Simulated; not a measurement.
RbZn4As3, relaxation

The command:

```bash
dft run input.yaml --threads 1 --pin off --max-ram 2560MiB --backend cpu --events-out ev --progress --plain --runs-dir out
```

input.yaml:

```yaml
crystal:
  lattice:
    - [4.194014, 0.0, 0.0]
    - [0.0, 4.194014, 0.0]
    - [0.0, 0.0, 10.411137]
  atoms:
    - { symbol: Rb, position: [0.0, 0.0, 0.5] }
    - { symbol: Zn, position: [0.0, 0.5, 0.15912] }
    - { symbol: Zn, position: [0.5, 0.0, 0.15912] }
    - { symbol: Zn, position: [0.0, 0.5, 0.84088] }
    - { symbol: Zn, position: [0.5, 0.0, 0.84088] }
    - { symbol: As, position: [0.5, 0.5, 0.29233] }
    - { symbol: As, position: [0.5, 0.5, 0.70767] }
    - { symbol: As, position: [0.0, 0.0, 0.0] }
  symmetry: { detect: false }
kpoints:
  mp_grid: { grid: [4, 4, 2], shift: [0, 0, 0] }
magnetization:
  spin_polarized: false
scf:
  occupations: { method: fermi_dirac, width: 0.0259 }
hamiltonian:
  pseudopotentials: { kind: paw }
  xc: pbe
basis:
  ecutwfc: 420
output:
  forces: true
  stress: true
  eigenvalues: true
  write_density: true
  write_potential: true
  elf: true
  volumetric_format: npy
relax:
  max_steps: 40
  cell: {}
```

Origin of the cell: a database entry, scaled a little.

The program first moved the atoms by about 0.01 Å at random, to leave a saddle point that the symmetry would hold.

Output (shortened):

```
the start keeps a symmetry that the run doesn't impose, so 8 atoms are moved at random by 1.00e-2 Å, to let the relaxation leave a saddle point. relax.escape_saddle: false keeps them in place
Pseudopotentials: kind: paw
Pseudopotential: Rb, paw, valence charge 9, recommended cutoff 420 eV (normal), Rb.paw
Pseudopotential: Zn, paw, valence charge 12, recommended cutoff 420 eV (normal), Zn.paw
Pseudopotential: As, paw, valence charge 15, recommended cutoff 420 eV (normal), As.paw
Functional definition: PBE
  exchange = pbe_x(kappa = kappa, mu = beta*pi^2/3)
  correlation = pbe_c(beta = beta)
Crystal: 8 atoms, lattice volume = 183.129 Å³
Basis set: ecut = 420 eV, 3551 PW (Γ), exchange–correlation on 60×60×144 points (8 copies of the dense FFT grid, shifted against one another)
Bands: 62, of which v1, the nominal top of the filled ones, is band 51 counted from 1 (50 counted from 0)
Symmetry: 1 space group operations
[… 7 lines left out …]
Initial density: superposition of atomic densities (neutral atoms: chi_scale 0, normalization atom), corrected by the library's trained network
Functional: x = pbe(κ = 0.804, μ = 0.219515), c = pbe(β = 0.066725)
SCF iter   1: F=—  HF=-31114.000200 eV  Δρ=1.50e-3  dr2=5.49e-3  defer=5
SCF iter   2: F=—  HF=-31113.999280 eV  Δρ=7.87e-4  dr2=1.97e-3  defer=97
SCF iter   3: F=—  HF=-31113.998782 eV  Δρ=5.17e-4  dr2=2.74e-4  defer=97
SCF iter   4: F=—  HF=-31113.998655 eV  Δρ=1.25e-4  dr2=2.06e-5  defer=97
SCF iter   5: F=—  HF=-31113.998695 eV  Δρ=3.33e-5  dr2=2.86e-6  defer=97
SCF iter   6: F=—  HF=-31113.998696 eV  Δρ=1.26e-5  dr2=5.97e-7  defer=97
SCF iter   7: F=-31113.998696 eV  HF=-31113.998696 eV  Δρ=4.58e-6  dr2=9.86e-8
relax step   1: F+E_penalty+E_count = -31113.998696 eV  Δ(F+E_penalty+E_count) = +0.000e0 eV  max|allowed force component| = 1.242e-1 eV/Å  Δτ_max = 0.0000 Å  P = +0.586 GPa  Ω = 183.129 Å³ […]
relax step   2: F+E_penalty+E_count = -31114.025631 eV  Δ(F+E_penalty+E_count) = -2.694e-2 eV  max|allowed force component| = 2.307e-2 eV/Å  Δτ_max = 0.0565 Å  P = +0.279 GPa  Ω = 186.019 Å³ […]
relax step   3: F+E_penalty+E_count = -31114.027200 eV  Δ(F+E_penalty+E_count) = -1.569e-3 eV  max|allowed force component| = 1.018e-2 eV/Å  Δτ_max = 0.0092 Å  P = -0.036 GPa  Ω = 187.433 Å³ […]
relax step   4: F+E_penalty+E_count = -31114.027333 eV  Δ(F+E_penalty+E_count) = -1.331e-4 eV  max|allowed force component| = 7.553e-3 eV/Å  Δτ_max = 0.0018 Å  P = -0.016 GPa  Ω = 187.291 Å³ […]
relax step   5: F+E_penalty+E_count = -31114.028948 eV  Δ(F+E_penalty+E_count) = -1.615e-3 eV  max|allowed force component| = 7.545e-3 eV/Å  Δτ_max = 0.0000 Å  P = -0.016 GPa  Ω = 187.291 Å³  stress off target by 3.30e-2 GPa […]
WARN: the relaxation ended near the 16 symmetry operations of its rattled start. A stable structure does so, and so can a saddle point along a move or strain that wasn't checked. `relax.rando […]
SCF 5 converged in 7 iterations: F = -31114.028948 eV  dr2 = 7.16e-11
basis re-selected at this cell: Δ(F+E_penalty+E_count) = -1.615e-3 eV, ΔP = -0.000 GPa vs the last step (what re-selecting the basis moved, of the pressure what is left beyond the Pulay corre […]
SCF converged after 7 iterations
Free energy (F): -31114.028948 eV
Harris-Foulkes:  -31114.028948 eV  (|F-HF|=5.09e-11)
Internal energy: -31114.024189 eV  (E = F + TS)
E sigma→0 (E₀):  -31114.026568 eV
Entropy (-TS):   -0.004758 eV (-0.595 meV/atom)
Fermi energy:    7.760852 eV
--- Per-component energies (eV) ---
  E_band       = -783.400309
  E_kinetic    = 1025.262673
  E_local      = -16569.974458  (includes V_loc(G=0)·N_el)
  E_nonlocal   = 615.049133
  E_hartree    = 7827.453142
  E_xc         = -916.625250
  E_vxc        = -581.982412  (∫ρ·V_xc dr)
  E_paw        = -15433.821600  (= ΣΔE_a)
  E_vpaw       = -926.660395  (= ΣTr[D̂ρ^β])
  E_aug_tail   = -0.001456  (compensation charges beyond the density's cutoff)
  E_ewald      = -7661.366372
  E_smearing   = -0.004758  (= −TS)
  Σ components = -31114.028948   (vs F -31114.028948, Δ=0.00e0)
--- Forces (eV/Å), atoms counted from 1 ---
  atom   1  Rb    -0.000038     0.002277    -0.000671
  atom   2  Zn    -0.000720    -0.000147     0.002213
  atom   3  Zn    -0.002916    -0.000100     0.002962
  atom   4  Zn    -0.003338    -0.000864    -0.002168
  atom   5  Zn    -0.006442    -0.000861    -0.002268
  atom   6  As     0.001010    -0.001274     0.000013
  atom   7  As     0.004899     0.000370    -0.000022
  atom   8  As     0.007545     0.000598    -0.000059
  max |Σ_I F_I| component: 2.98e-7 eV/Å
--- Stress (GPa, compression-positive) ---
       -0.007909      -0.000727       0.000116
       -0.000727      -0.007528       0.000916
        0.000116       0.000916      -0.032996
  P = ⅓ Tr σ = -0.0161 GPa (-0.161 kbar)
--- Relaxed structure (4 steps of the walk, 4 accepted, 1 SCFs on fresh bases) ---
  F+E_penalty+E_count = -31114.028948 eV   max|allowed force component| = 7.545e-3 eV/Å   (the final SCF, on the basis selected at the relaxed cell)
  cell:  # Å, volume = 187.2907 Å³
    - [4.262066, -0.000264, -0.000283]
    - [-0.000264, 4.262853, -0.000543]
    - [-0.000703, -0.001349, 10.308505]
  atoms:
    - { symbol: Rb, position: [0.000290, -0.000118, 0.500223] }
    - { symbol: Zn, position: [0.000235, 0.501715, 0.155266] }
    - { symbol: Zn, position: [0.499045, 0.000964, 0.155318] }
    - { symbol: Zn, position: [0.000318, 0.501620, 0.845067] }
    - { symbol: Zn, position: [0.499373, 0.000808, 0.844982] }
    - { symbol: As, position: [0.500360, 0.500913, 0.286980] }
    - { symbol: As, position: [0.500125, 0.500532, 0.713335] }
    - { symbol: As, position: [-0.002393, 0.001886, 0.000155] }
```

Caveats: the displaced walk ended near the symmetry of the start; the k mesh is coarse if the cell is a metal; the program displaced the start to leave a saddle point.

Time: 140 s of wall time on 1 CPU thread(s) of a shared host, from the program's own first density.
